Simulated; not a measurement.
## Swapping elements in the structure of Cr

Level of theory: DFT PBEsol, scalar-relativistic, plane waves, PAW. Settings: 420 eV cutoff, 20×20×20 k-mesh, Gaussian smearing of 0.10 eV, no spin polarisation.

Starting point, cell and atoms relaxed:

```cif
data_structure
_symmetry_space_group_name_H-M 'Im-3m'
_symmetry_Int_Tables_number 229
_cell_length_a 2.8142
_cell_length_b 2.8142
_cell_length_c 2.8142
_cell_angle_alpha 90.000
_cell_angle_beta 90.000
_cell_angle_gamma 90.000
_cell_volume 22.29
loop_
_atom_site_label
_atom_site_type_symbol
_atom_site_symmetry_multiplicity
_atom_site_Wyckoff_symbol
_atom_site_fract_x
_atom_site_fract_y
_atom_site_fract_z
_atom_site_occupancy
Cr1 Cr 2 a 0.00000 0.00000 0.00000 1
```

Each substitution replaces an element on all its sites; cell and atoms are then relaxed within the symmetry of the start. The crystals needn't be the stable forms of their compositions. Mesh and smearing follow each crystal's size and gap, and all runs are without spin polarisation.

Energies of formation count from the elements' standard states in the same functional (gases as molecules, bromine and mercury as crystals, carbon as graphite, phosphorus as black phosphorus), at zero temperature and without zero-point motion.

Spin-orbit coupling is left out, which matters for the bands and energies of heavy elements.

Task: Rank these by volume per atom, smallest first.
A. Re (Cr→Re)
B. Y (Cr→Y)
C. Al (Cr→Al)
D. Ga (Cr→Ga)
E. V (Cr→V)
F. Cr (the start)
G. Mn (Cr→Mn)

Result: G (10.39 Å³), F (11.14 Å³), E (12.95 Å³), A (14.68 Å³), C (16.60 Å³), D (17.95 Å³), B (31.33 Å³).

Task: Rank them by formation energy in this structure, most negative first. Some lie within 10 meV/atom of each other, which is a tie at this accuracy.
A. V (Cr→V)
B. Re (Cr→Re)
C. Al (Cr→Al)
D. Mn (Cr→Mn)
E. Cr (the start)
F. Y (Cr→Y)
G. Ga (Cr→Ga)

Result: E (-0.002 eV/atom), A (0.000 eV/atom), G (0.038 eV/atom), C (0.098 eV/atom), F (0.129 eV/atom), D (0.179 eV/atom), B (0.317 eV/atom).

Timing: 14 of the runs behind this needed 0.42 to 70 s of wall time each (median 6.1 s), on 1 to 8 threads of Arm Neoverse V1 (where recorded). Some hosts were shared, and the program was a development build.
